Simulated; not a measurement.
# BN: the effect of functional

The system is BN.

```
N B
1.0
     4.88009    0.00000    0.00000
     0.00000    2.59146    0.00000
     0.00000    0.00000    4.29205
N B
4 4
Direct
  0.32113 0.75000 0.10649
  0.67887 0.25000 0.89351
  0.17887 0.25000 0.60649
  0.82113 0.75000 0.39351
  0.34041 0.25000 0.90710
  0.15959 0.75000 0.40710
  0.84041 0.25000 0.59290
  0.65959 0.75000 0.09290
```

Measurements of this composition are mostly on another form, of space group No. 194.

Alike in all runs:

- Program: an electronic-structure code
- Task: band structure
- Potentials or basis: all-electron LAPW, scalar-relativistic
- Basis error allowed: 0.002 eV/atom
- k mesh: 6 × 10 × 6
- Occupations: fermi-dirac, width 0.05 eV
- Spin: no spin polarisation

Problem. One run gave: gap on the mesh 5.52 eV; pressure -11.5 GPa; largest force 0.12 eV/Å. Which functional did it use?
A. PBEsol
B. r2SCAN
C. LDA

Solution. C.

```tsv
functional	cutoff	gap on the mesh (eV)	pressure (GPa)	largest force (eV/Å)
LDA	440 eV (chosen from the basis error)	5.52	-11.5	0.12
PBEsol	438 eV (chosen from the basis error)	5.53	-4.8	0.06
r2SCAN	438 eV (chosen from the basis error)	6.18	-4.7	0.08
```

A k mesh can miss the band edges.

Wall times with 8 atoms in the input: LDA band structure, 92 s; PBEsol band structure, 93 s; r2SCAN band structure, 1.7 min. They ran on 4 threads of Intel Xeon at 2.5 GHz (Skylake/Cascade Lake). This isn't a like-for-like benchmark. The hosts were shared with other jobs. The program was a development build.
